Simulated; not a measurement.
LiZn (Fd-3m): electronic heat capacity and spin susceptibility from the density of states

All numbers below come from DFT PBE, scalar-relativistic, plane waves, PAW.

Plane waves to 420 eV, a k mesh through Γ of 12×12×12 on the computed 4-atom cell and Gaussian smearing (0.10 eV); no spin polarisation.

Relaxed cell: Fd-3m, a = 6.160 Å, b = 6.160 Å, c = 6.160 Å, α = 90.00°, β = 90.00°, γ = 90.00°, 4 atoms in the primitive cell. Whether it is the stable form of this composition wasn't checked.

The density of states at the Fermi level is 1.260 states/eV in the cell of 4 atoms (2 formula units; both spins, tetrahedra on a 18×18×18 mesh).

Q: What Sommerfeld coefficient and Pauli susceptibility does this give?

A: Per formula unit N(E_F) = 0.630 states/eV. γ = (π²/3) k_B² N(E_F) N_A = 2.357 mJ/(mol K²) per state/eV, so γ = 1.5 mJ/(mol K²), a mole of formula units. χ_P = μ_B² N(E_F) N_A = 3.23×10⁻⁵ emu/mol per state/eV gives 2.0×10⁻⁵ emu/mol. This is the bare band result: a measured γ of the same phase is as a rule larger by a factor 1 + λ from phonons and spin fluctuations, the spin part of χ is larger by the Stoner factor, and a measured χ also holds orbital and core terms. N(E_F) at one energy is sensitive to the mesh where the density of states has sharp peaks.

Cost: 1 run of about 0.94 core-minutes, on AMD EPYC 7R43 (Zen 3) (shared hosts).